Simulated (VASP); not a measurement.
Wanted: the native input for a VASP 6.6.1 run.

```
Task                   : single point
Functional             : PBE
Potentials or basis    : VASP PAW PBE potentials, release 64 (Mn_pv, N)
Cutoff                 : 520 eV
k mesh                 : 8 × 8 × 8
Occupations            : gaussian, width 0.1 eV
Spin                   : collinear spin, typed start
Starting moments       : [4.0, 0.0] μB
Dipole correction      : no
Further INCAR settings : ALGO = Normal; EDIFF = 1e-06; NBANDS = 20
```

The structure of MnN lies in POSCAR:

```
MnN
1.0
    0.0000000000      2.1154690100      2.1154690100
    2.1154690100      0.0000000000      2.1154690100
    2.1154690100      2.1154690100      0.0000000000
Mn N
1 1
Direct
    0.0000000000      0.0000000000      0.0000000000
    0.2500000000      0.2500000000      0.2500000000
```

Measurements of this composition are mostly on another form, of space group No. 139.

The input as run:

INCAR

```
PREC = Accurate ; ENCUT = 520
EDIFF = 1E-6 ; ISMEAR = 0
SIGMA = 0.1 ; LREAL = F
LASPH = T ; NELM = 150
ALGO = Normal ; ISIF = 2
LWAVE = F ; LCHARG = F
ISPIN = 2 ; MAGMOM = 4 0
LORBIT = 11 ; LMAXMIX = 4
GGA = PE ; NBANDS = 20
```

KPOINTS

```
Automatic mesh
0
Gamma
  8 8 8
```

Potentials or basis: VASP PAW PBE potentials, release 64 (Mn_pv, N).

Run with:

```bash
$ cat potpaw_PBE.64/Mn_pv/POTCAR potpaw_PBE.64/N/POTCAR > POTCAR
$ mpirun -np 1 vasp_std > vasp.out
```

It gave:

| Property | Result |
| --- | --- |
| Pressure | 9.5 GPa |
| Band gap on the k mesh | none (metal or under the smearing width) |
| Net moment | 0.99 μB per cell |
| Site moments | Mn +1.00; N -0.04 μB |
| Valence electrons inside the program's atomic spheres | Mn 12.14; N 3.77 |

Caveat: the moment fell far below its start of 4 μB, so a state of higher moment may lie lower in energy; a cell with one magnetic atom can't hold antiferromagnetic order, which such compounds often take.

It took 46 s on 1 thread of Intel(R) Xeon(R) Platinum 8375C CPU @ 2.90GHz (Ice Lake) (shared host), peak memory 0.15 GiB.
